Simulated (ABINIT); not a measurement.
# TiO (P-62m) in ABINIT: reference runs

Reference runs on TiO: the cell as given and a disturbed copy.

Everything below comes from runs of ABINIT 10.8.3 (patched build). Logs are shortened: lines on timing, memory, paths and dates and some standing lists are left out, and cuts for length are marked. The log counts tension as positive stress, the text compression.

## Step 1: Starting point

Symmetry: P-62m, No. 189, hexagonal system. The conventional cell has a = 4.989 Å, b = 4.989 Å, c = 2.873 Å, α = 90.00°, β = 90.00°, γ = 120.00°. Ti (site symmetry -62m) has 3 O at 1.97 Å as nearest neighbours. Ti (site symmetry -6) has 6 O at 2.10 Å as nearest neighbours. Around O (site symmetry m2m) lie 5 Ti at 1.97 to 2.10 Å.

The cell comes from a database or a generator and needn't be the stable form of this composition.

## Step 2: Single point, PBE

run.abi reads:

```
# Pseudopotentials
pp_dirpath "./"
pseudos "Ti.GGA_PBE-JTH.xml, O.GGA_PBE-JTH.xml"

# Structure
acell 4.989087772 4.989087772 2.87331344 Angstrom
rprim
     1.0000000000     0.0000000000     0.0000000000
    -0.5000000000     0.8660254038     0.0000000000
     0.0000000000     0.0000000000     1.0000000000
ntypat 2
znucl 22 8
natom 6
typat 1 1 1 2 2 2
xcart
     0.0000000000     0.0000000000     0.0000000000
    -0.0000000005     5.4432638235     2.7148877359
     4.7140047509     2.7216319114     2.7148877359
    -1.8593956164     3.2205676790     0.0000000000
     3.7187912328     0.0000000000     0.0000000000
     2.8546091340     4.9443280559     0.0000000000

# Plane-wave basis
ecut 23.0
pawecutdg 45.0

# k points
kptopt 1
ngkpt 6 6 9
nshiftk 1
shiftk 0.0 0.0 0.0

# Exchange and correlation
ixc 11

# Bands and occupations
nband 33
occopt 3
tsmear 0.00183747

# SCF cycle
nstep 100
tolvrs 1.0e-9

# Output
iomode 3
prtwf 0
prteig 0
prtebands 0
prtden 1
prtvha 1
prtvclmb 1
prtpot 1
```

Potentials or basis: JTH PAW PBE v2.0.

Run with:

```
abinit run.abi > log 2>&1
```

run.abo:

```text
.Version 10.8.3 of ABINIT
 Symmetries : space group P-6 2 m (#189); Bravais hP (primitive hexag.)
================================================================================
 Values of the parameters that define the memory need of the present run
     intxc =       0    ionmov =       0      iscf =      17    lmnmax =      18
     lnmax =       6     mgfft =      45  mpssoang =       3    mqgrid =    3001
     natom =       6  nloc_mem =       2    nspden =       1   nspinor =       1
    nsppol =       1      nsym =      12    n1xccc =       1    ntypat =       2
    occopt =       3   xclevel =       2
       mpw =        2220          nfft =       48600          nkpt =          35
 PAW method is used; the additional fine FFT grid is defined by:
   mgfftf=        60    nfftf =    129600
================================================================================
================================================================================

--------------------------------------------------------------------------------
------------- Echo of variables that govern the present computation ------------
--------------------------------------------------------------------------------
 -outvars: echo values of preprocessed input variables --------
            acell      9.4280095072E+00  9.4280095072E+00  5.4297754755E+00 Bohr
              amu      4.78800000E+01  1.59994000E+01
             ecut      2.30000000E+01 Hartree
              ixc          11
         kptrlatt        6    0    0      0    6    0      0    0    9
          kptrlen      4.88679793E+01
            natom           6
            nband          33
            ngfft          45      45      24
          ngfftdg          60      60      36
             nkpt          35
            nstep         100
             nsym          12
           ntypat           2
           occopt           3
        pawecutdg      4.50000000E+01 Hartree
         pawxcdev           0
        prtebands           0
           prteig           0
           prtpot           1
         prtvclmb           1
           prtvha           1
            prtwf           0
            rprim      1.0000000000E+00  0.0000000000E+00  0.0000000000E+00
                      -5.0000000000E-01  8.6602540380E-01  0.0000000000E+00
                       0.0000000000E+00  0.0000000000E+00  1.0000000000E+00
          spgroup         189
           tolvrs      1.00000000E-09
           tsmear      1.83747000E-03 Hartree
            typat      1  1  1  2  2  2
           useylm           1
           xangst      0.0000000000E+00  0.0000000000E+00  0.0000000000E+00
                      -1.3982705505E-17  2.8804511682E+00  1.4366567200E+00
[... 201 lines left out ...]
 Eigenvalues (hartree) for nkpt=  35  k points:
 kpt#   1, nband= 33, wtk=  0.00309, kpt=  0.0000  0.0000  0.0000 (reduced coord)
  -1.76195   -1.75903   -1.74178   -0.89690   -0.89690   -0.88616   -0.88616   -0.88572
  -0.88249   -0.87492   -0.87492   -0.85407   -0.43113   -0.37476   -0.37476    0.03999
   0.10124    0.10124    0.13538    0.13538    0.14026    0.16545    0.16545    0.17752
   0.25436    0.34952    0.35014    0.35014    0.39205    0.39205    0.40881    0.40881
   0.42287
      occupation numbers for kpt#   1
   2.00000    2.00000    2.00000    2.00000    2.00000    2.00000    2.00000    2.00000
   2.00000    2.00000    2.00000    2.00000    2.00000    2.00000    2.00000    2.00000
   2.00000    2.00000    2.00000    2.00000    2.00000    2.00000    2.00000    2.00000
   2.00000    2.00000    2.00000    2.00000    0.00362    0.00362    0.00000    0.00000
   0.00000
 prteigrs : prtvol=0 or 1, do not print more k-points.

--- !EnergyTerms
iteration_state     : {dtset: 1, }
comment             : Components of total free energy in Hartree
kinetic             :  4.64751045051078E+01
hartree             :  4.18891150191826E+01
xc                  : -1.87575890396974E+01
Ewald energy        : -1.75821915989124E+02
psp_core            :  1.16613174024935E+01
local_psp           : -1.32848178700949E+02
PAW spherical_terms :  2.66990225451213E+00
internal            : -2.24732244548474E+02
'-kT*entropy'       : -1.92188498772573E-04
total_energy        : -2.24732436736972E+02
total_energy_eV     : -6.11528113805025E+03
...

--- !EnergyTermsDC
iteration_state     : {dtset: 1, }
comment             : '"Double-counting" decomposition of free energy'
band_energy         : -2.46908392500465E+01
Ewald energy        : -1.75821915989124E+02
psp_core            :  1.16613174024935E+01
xc_dc               : -3.80386343623289E+01
PAW spherical_terms :  2.15782740702477E+00
internal            : -2.24732244791981E+02
'-kT*entropy'       : -1.92188498772573E-04
total_energy_dc     : -2.24732436980480E+02
total_energy_dc_eV  : -6.11528114467641E+03
...

--- !EnergyTermsWithPAWCore
iteration_state     : {dtset: 1, }
comment             : 'Components of total free energy, including PAW core contributions'
Total energy        : -2.78754886515469E+03
Total energy DC     : -2.78754886539820E+03
Total energy (eV)   : -7.58530688492703E+04
Total energy DC (eV): -7.58530688558965E+04
...

 Cartesian components of stress tensor (hartree/bohr^3)
  sigma(1 1)= -1.03755162E-04  sigma(3 2)=  0.00000000E+00
  sigma(2 2)= -1.03755163E-04  sigma(3 1)=  0.00000000E+00
  sigma(3 3)= -6.27868658E-05  sigma(2 1)=  0.00000000E+00

-Cartesian components of stress tensor (GPa)         [Pressure=  2.6508E+00 GPa]
- sigma(1 1)= -3.05258226E+00  sigma(3 2)=  0.00000000E+00
- sigma(2 2)= -3.05258229E+00  sigma(3 1)=  0.00000000E+00
- sigma(3 3)= -1.84725337E+00  sigma(2 1)=  0.00000000E+00

== END DATASET(S) ==============================================================
================================================================================

 -outvars: echo values of variables after computation  --------
            acell      9.4280095072E+00  9.4280095072E+00  5.4297754755E+00 Bohr
           etotal     -2.2473243698E+02
            fcart     -6.7762708894E-21 -9.0350307677E-21 -0.0000000000E+00
                      -6.7762635780E-21 -9.0350181040E-21 -0.0000000000E+00
                      -6.7762635780E-21 -9.0350181040E-21 -0.0000000000E+00
                       5.7214614889E-05 -9.9098619922E-05 -0.0000000000E+00
                      -1.1442922978E-04 -1.1158288002E-20 -0.0000000000E+00
                       5.7214614889E-05  9.9098619922E-05 -0.0000000000E+00
            rprim      1.0000000000E+00  0.0000000000E+00  0.0000000000E+00
                      -5.0000000000E-01  8.6602540380E-01  0.0000000000E+00
                       0.0000000000E+00  0.0000000000E+00  1.0000000000E+00
           strten     -1.0375516205E-04 -1.0375516305E-04 -6.2786865820E-05
                       0.0000000000E+00  0.0000000000E+00  0.0000000000E+00
           xangst      0.0000000000E+00  0.0000000000E+00  0.0000000000E+00
                      -1.3982705505E-17  2.8804511682E+00  1.4366567200E+00
                       2.4945438860E+00  1.4402255841E+00  1.4366567200E+00
                      -9.8394978615E-01  1.7042510217E+00  0.0000000000E+00
                       1.9678995723E+00  0.0000000000E+00  0.0000000000E+00
                       1.5105940999E+00  2.6164257306E+00  0.0000000000E+00
             xred      0.0000000000E+00  0.0000000000E+00  0.0000000000E+00
                       3.3333333333E-01  6.6666666667E-01  5.0000000000E-01
                       6.6666666667E-01  3.3333333333E-01  5.0000000000E-01
                       0.0000000000E+00  3.9444075996E-01  0.0000000000E+00
                       3.9444075996E-01  0.0000000000E+00  0.0000000000E+00
                       6.0555924004E-01  6.0555924004E-01  0.0000000000E+00
 Calculation completed.
```

Wall time 2.3 min (1 thread of Intel Xeon Platinum 8488C (Sapphire Rapids), shared host); peak memory 0.22 GiB.

Results:

| Item | Value |
| --- | --- |
| Free energy | -6115.2811 eV |
| Pressure | 2.7 GPa |
| Largest force | 0.006 eV/Å |
| Band gap on the k mesh | none (metal or under the smearing width) |

Forces on the atoms (eV/Å):
```
Ti   0.000  0.000  0.000
Ti   0.000  0.000  0.000
Ti   0.000  0.000  0.000
O    0.003 -0.005  0.000
O   -0.006  0.000  0.000
O    0.003  0.005  0.000
```

Caveat: semilocal functionals often make such compounds metallic where correlation or magnetic order opens a gap, which also shifts bond lengths; the atomic spheres overlap.

## Step 3: Single point, PBE (atoms moved at random, drawn with an rms of 0.05 Å)

run.abi reads:

```
# Pseudopotentials
pp_dirpath "./"
pseudos "Ti.GGA_PBE-JTH.xml, O.GGA_PBE-JTH.xml"

# Structure
acell 9.4280095008 9.4280095009 5.4297754718
rprim
     1.0000000000     0.0000000000     0.0000000000
    -0.5000000000     0.8660254038     0.0000000000
     0.0000000000     0.0000000000     1.0000000000
ntypat 2
znucl 22 8
natom 6
typat 1 1 1 2 2 2
xred
    -0.0046740000    -0.0096470000     0.0173020000
     0.3191840000     0.6540730000     0.4928320000
     0.6568660000     0.3218940000     0.4951370000
     0.0027600000     0.3935020000     0.0035090000
     0.3896170000    -0.0031070000     0.0059000000
     0.6037130000     0.6024150000    -0.0038620000
chkprim 0
chksymtnons 0
tolsym 1.0e-6

# Plane-wave basis
ecut 23.0
pawecutdg 45.0

# k points
kptopt 1
ngkpt 6 6 9
nshiftk 1
shiftk 0.0 0.0 0.0

# Exchange and correlation
ixc 11

# Bands and occupations
nband 33
occopt 3
tsmear 0.05 eV

# SCF cycle
nstep 100
tolvrs 1.0e-9

# Output
iomode 3
prtwf 0
prtden 0
prteig 0
prtebands 0
enunit 1
```

Potentials or basis: JTH PAW PBE v2.0.

Run with:

```
abinit run.abi > log 2>&1
```

run.abo:

```text
.Version 10.8.3 of ABINIT
 Symmetries : space group P1 (#  1); Bravais aP (primitive triclinic)
================================================================================
 Values of the parameters that define the memory need of the present run
     intxc =       0    ionmov =       0      iscf =      17    lmnmax =      18
     lnmax =       6     mgfft =      45  mpssoang =       3    mqgrid =    3001
     natom =       6  nloc_mem =       2    nspden =       1   nspinor =       1
    nsppol =       1      nsym =       1    n1xccc =       1    ntypat =       2
    occopt =       3   xclevel =       2
       mpw =        2220          nfft =       48600          nkpt =         164
 PAW method is used; the additional fine FFT grid is defined by:
   mgfftf=        60    nfftf =    129600
================================================================================
================================================================================

--------------------------------------------------------------------------------
------------- Echo of variables that govern the present computation ------------
--------------------------------------------------------------------------------
 -outvars: echo values of preprocessed input variables --------
            acell      9.4280095008E+00  9.4280095009E+00  5.4297754718E+00 Bohr
              amu      4.78800000E+01  1.59994000E+01
          chkprim           0
      chksymtnons           0
             ecut      2.30000000E+01 Hartree
           enunit           1
                       outvar_i_n : Printing only first  50 k-points.
              ixc          11
                       outvar_i_n : Printing only first  50 k-points.
         kptrlatt        6    0    0      0    6    0      0    0    9
          kptrlen      4.88679792E+01
            natom           6
            nband          33
            ngfft          45      45      24
          ngfftdg          60      60      36
             nkpt         164
            nstep         100
             nsym           1
           ntypat           2
                       prtocc : prtvol=0, do not print more k-points.
           occopt           3
        pawecutdg      4.50000000E+01 Hartree
         pawxcdev           0
           prtden           0
        prtebands           0
           prteig           0
            prtwf           0
            rprim      1.0000000000E+00  0.0000000000E+00  0.0000000000E+00
                      -5.0000000000E-01  8.6602540380E-01  0.0000000000E+00
[... 236 lines left out ...]
'-kT*entropy'       : -2.00748192854668E-04
total_energy        : -2.24730060636762E+02
total_energy_eV     : -6.11521648106966E+03
...

--- !EnergyTermsDC
iteration_state     : {dtset: 1, }
comment             : '"Double-counting" decomposition of free energy'
band_energy         : -2.46886851845887E+01
Ewald energy        : -1.75774171432477E+02
psp_core            :  1.16613174261155E+01
xc_dc               : -3.80859264076686E+01
PAW spherical_terms :  2.15760614013979E+00
internal            : -2.24729859458479E+02
'-kT*entropy'       : -2.00748192854668E-04
total_energy_dc     : -2.24730060206671E+02
total_energy_dc_eV  : -6.11521646936630E+03
...

--- !EnergyTermsWithPAWCore
iteration_state     : {dtset: 1, }
comment             : 'Components of total free energy, including PAW core contributions'
Total energy        : -2.78754648905448E+03
Total energy DC     : -2.78754648862439E+03
Total energy (eV)   : -7.58530041922897E+04
Total energy DC (eV): -7.58530041805864E+04
...

 Cartesian components of stress tensor (hartree/bohr^3)
  sigma(1 1)= -1.21569725E-04  sigma(3 2)= -1.46550112E-05
  sigma(2 2)= -1.29631658E-04  sigma(3 1)= -9.88203208E-06
  sigma(3 3)= -8.45452267E-05  sigma(2 1)= -4.93006365E-05

-Cartesian components of stress tensor (GPa)         [Pressure=  3.2927E+00 GPa]
- sigma(1 1)= -3.57670480E+00  sigma(3 2)= -4.31165315E-01
- sigma(2 2)= -3.81389506E+00  sigma(3 1)= -2.90739421E-01
- sigma(3 3)= -2.48740645E+00  sigma(2 1)= -1.45047480E+00

== END DATASET(S) ==============================================================
================================================================================

 -outvars: echo values of variables after computation  --------
            acell      9.4280095008E+00  9.4280095009E+00  5.4297754718E+00 Bohr
           etotal     -2.2473006021E+02
            fcart     -5.1364129989E-03  7.3859579133E-03 -8.0618969079E-03
                       1.1788405908E-02  1.0128817354E-02  9.2529554090E-03
                       3.0828019695E-03  7.7717936941E-03  6.4624491919E-03
                      -8.3247006004E-03 -1.2684891231E-02 -4.1838081817E-03
                       2.5690149560E-03 -5.4727082705E-03 -5.0686011362E-03
                      -3.9791092339E-03 -7.1289694601E-03  1.5989016248E-03
            rprim      1.0000000000E+00  0.0000000000E+00  0.0000000000E+00
                      -5.0000000000E-01  8.6602540380E-01  0.0000000000E+00
                       0.0000000000E+00  0.0000000000E+00  1.0000000000E+00
           strten     -1.2156972504E-04 -1.2963165828E-04 -8.4545226716E-05
                      -1.4655011195E-05 -9.8820320788E-06 -4.9300636501E-05
           xangst      7.4586862166E-04 -4.1681568602E-02  4.9714069105E-02
                      -3.9176811720E-02  2.8260380035E+00  1.4160608083E+00
                       2.4741834171E+00  1.3907999216E+00  1.4226837958E+00
                      -9.6783812533E-01  1.7001949423E+00  1.0082456854E-02
                       1.9515839570E+00 -1.3424342661E-02  1.6952549284E-02
                       1.5092264900E+00  2.6028404840E+00 -1.1096736498E-02
             xred     -4.6740000000E-03 -9.6470000000E-03  1.7302000000E-02
                       3.1918400000E-01  6.5407300000E-01  4.9283200000E-01
                       6.5686600000E-01  3.2189400000E-01  4.9513700000E-01
                       2.7600000000E-03  3.9350200000E-01  3.5090000000E-03
                       3.8961700000E-01 -3.1070000000E-03  5.9000000000E-03
                       6.0371300000E-01  6.0241500000E-01 -3.8620000000E-03
 Calculation completed.
```

Wall time 13 min (1 thread of Intel Xeon Platinum 8488C (Sapphire Rapids), shared host); peak memory 0.41 GiB.

Results:

```
Free energy            : -6115.2165 eV
Pressure               : 3.3 GPa
Largest force          : 0.930 eV/Å
Band gap on the k mesh : none (metal or under the smearing width)
```

Forces on the atoms (eV/Å):
```
Ti  -0.264  0.380 -0.415
Ti   0.606  0.521  0.476
Ti   0.159  0.400  0.332
O   -0.428 -0.652 -0.215
O    0.132 -0.281 -0.261
O   -0.205 -0.367  0.082
```

Stress tensor (GPa, compression positive):
```
3.58 1.45 0.29
1.45 3.81 0.43
0.29 0.43 2.49
```

Caveat: semilocal functionals often make such compounds metallic where correlation or magnetic order opens a gap, which also shifts bond lengths; the atomic spheres overlap.
